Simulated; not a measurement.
## LiMg: convergence with ecutfock ratio

Input of the first run (ecutfock ratio 1); the others differ in this setting and in those tied to it:

The input input.yaml:

```yaml
crystal:
  lattice:
    - [3.1084975175, 0.0, 0.0]
    - [-1.5542487587, 2.6920378177, 0.0]
    - [0.0, 0.0, 5.02546768]
  atoms:
    - { symbol: Mg, position: [0.6666666667, 0.3333333333, 0.5] }
    - { symbol: Li, position: [0.0, 0.0, 0.0] }
hamiltonian:
  xc: hse06
  pseudopotentials: { kind: paw }
kpoints:
  mp_grid: { grid: [5, 5, 3] }
scf:
  occupations: { method: gaussian, width: 0.05 }
  exx: { ecutfock_ratio: 1 }
output:
  forces: true
  stress: true
  eigenvalues: true
```

Potentials or basis: built-in PAW.

Command:

```console
$ dft run input.yaml --threads 2 --pin off --max-ram 5632MiB --backend cpu --events-out ev --progress --plain --runs-dir out
```

The cell comes from a database or a generator and needn't be the stable form of this composition.

Hardware: 2 threads of Arm Neoverse V2 (shared host).

The values tried are 1, 2, 3, 4, loosest first. From which on does the energy stay within 1 meV/atom of the tightest run that finished?

From 2 on.

| ecutfock ratio | energy less the tightest run, at zero smearing (meV/atom) | SCF cycles | CPU time (s) | peak memory (GiB) |
| --- | --- | --- | --- | --- |
| 1 | 18.77 | 16 | 9.1 | 0.45 |
| 2 | 0.07 | 16 | 11 | 0.5 |
| 3 | 0.00 | 16 | 13 | 0.56 |
| 4 | 0.00 | 16 | 13 | 0.55 |

The tightest run that finished is the yardstick and may itself not be fully converged.

Caveat, for the tightest run too: the k mesh is coarse (spacing up to 0.47 Å⁻¹), so the values aren't converged, least of all with exact exchange.
